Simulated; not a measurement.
# Sn2Ir under changes of volume

One of the cells (21.217 Å³/atom); the others are scaled copies at fixed shape and fractional positions:

```xyz
3
Lattice="0.0000 3.1690 3.1690 3.1690 0.0000 3.1690 3.1690 3.1690 0.0000" Properties=species:S:1:pos:R:3 pbc="T T T"
Ir    0.0000    0.0000    0.0000
Sn    4.7535    4.7535    4.7535
Sn    1.5845    1.5845    1.5845
```

| Quantity | Value |
| --- | --- |
| Program | unnamed code |
| Functional | PBEsol |
| Potentials or basis | built-in PAW |
| Cutoff | 420 eV (not typed: the program's choice for these potentials) |
| k mesh | 7 × 7 × 7 |
| Occupations | fermi-dirac, width 0.05 eV |
| Spin | no spin polarisation |

| volume (Å³/atom) | energy over the lowest point (meV/atom) | pressure (GPa) |
| --- | --- | --- |
| 19.944 | 36.84 | 9.8 |
| 20.368 | 15.76 | 6.2 |
| 20.792 | 3.87 | 3.0 |
| 21.217 | 0.00 | 0.2 |
| 21.641 | ? | ? |
| 22.065 | 11.86 | -4.2 |
| 22.490 | 25.66 | -6.0 |

**Question.** What does the run at 21.641 Å³/atom give?

**Answer.** Energy over the lowest point 3.03 meV/atom; pressure -2.2 GPa.

Worked out: A Birch-Murnaghan fit of order 3 (a polynomial in V^(-2/3)) to the other rows has its minimum at 21.23 Å³/atom with B0 = V·E''(V) = 128 GPa and B' = 6.8. It gives 3.01 meV/atom at 21.641 Å³/atom, against the run's 3.03, and -dE/dV = -2.3 GPa, against -2.2.

Energies are extrapolated to zero smearing.

Caveats: the PAW data sets come from PBE, with cores solved anew for the run's functional, which leaves a small shift of forces and pressure.

Timing: 7 timed runs behind this (PBEsol single point; inputs of 3 atoms) needed 2.3 to 5.1 s of wall time each (median 2.5 s), on one thread of Intel Xeon at 2.3 GHz. Launch command: `dft run input.yaml --threads 1 --pin off --max-ram 3584MiB --backend cpu --events-out ev --progress --plain --runs-dir out`. The hosts were shared, and the program was a development build.
